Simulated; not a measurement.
Crystal: BaMn2As2.

```
CELL_PARAMETERS angstrom
-2.13184 2.13184 6.69049
2.13184 -2.13184 6.69049
2.13184 2.13184 -6.69049
ATOMIC_POSITIONS crystal
Ba 0.00000 0.00000 0.00000
As 0.36192 0.36192 0.00000
As 0.63808 0.63808 0.00000
Mn 0.25000 0.75000 0.50000
Mn 0.75000 0.25000 0.50000
```

The cell is a database's computed one.

```yaml
Program: an electronic-structure code
Task: relaxation of cell and atoms
Functional: BLYP
Dispersion: D3(BJ)
Potentials_or_basis: built-in PAW
Cutoff: "420 eV (not typed: the program's choice for these potentials)"
k_mesh: 9 × 9 × 9
Occupations: fermi-dirac, width 0.05 eV
Spin: collinear spin, ferromagnetic start
Starting_moments: "[0.0, 0.0, 0.0, 4.0, 4.0] μB"
```

At the start: volume 24.33 Å³/atom.

Task: Where does the relaxation end?

Result: It ends after 9 steps and the volume is 19.81 Å³/atom (-18.6 %); space group I4/mmm (No. 139, to 0.05 Å); moment 3.56 μB per cell.

Step by step:
```
step  energy change (eV)  largest force (eV/Å)  volume (Å³)
   1              0.0000                0.7005       121.63
   2             -0.4021                0.6922       109.58
   3             -0.7156                1.0414        97.63
   4             -0.7976                0.2826        98.94
   5             -0.8298                0.1228        99.06
   6             -0.8395                0.0005        99.09
   7             -0.8397                0.0123        98.88
   8             -0.8398                0.0001        99.05
   9             -0.8375                0.0000        99.05
```

Final structure:
```cif
data_structure
_symmetry_space_group_name_H-M 'P 1'
_symmetry_Int_Tables_number 1
_cell_length_a 7.1984
_cell_length_b 7.1984
_cell_length_c 7.1984
_cell_angle_alpha 148.930
_cell_angle_beta 148.930
_cell_angle_gamma 44.514
_cell_volume 99.05
loop_
_atom_site_label
_atom_site_type_symbol
_atom_site_fract_x
_atom_site_fract_y
_atom_site_fract_z
_atom_site_occupancy
Ba1 Ba 0.00000 0.00000 0.00000 1
As1 As 0.35675 0.35675 0.00000 1
As2 As 0.64325 0.64325 0.00000 1
Mn1 Mn 0.25000 0.75000 0.50000 1
Mn2 Mn 0.75000 0.25000 0.50000 1
```

Caveat: the volume moved by over 15 %; the plane-wave basis is chosen anew once the cell has moved, so the energies of steps on either side of that aren't comparable; only a ferromagnetic start was run, and an antiferromagnetic order may lie lower in energy; pairwise dispersion overbinds metals, which lowers pressure and volume; the PAW data sets come from PBE, with cores solved anew for the run's functional, which leaves a small shift of forces and pressure.

Run time: the BLYP+D3(BJ) cell relaxation behind this (5 atoms in its input) took 9.8 min of wall time on 2 threads of Intel Xeon at 2.5 GHz (Skylake/Cascade Lake), with a peak memory of 0.98 GiB. The command was `dft run input.yaml --threads 2 --pin off --max-ram 5632MiB --backend cpu --events-out ev --progress --plain --runs-dir out`. The host was shared with other jobs. The program was a development build.
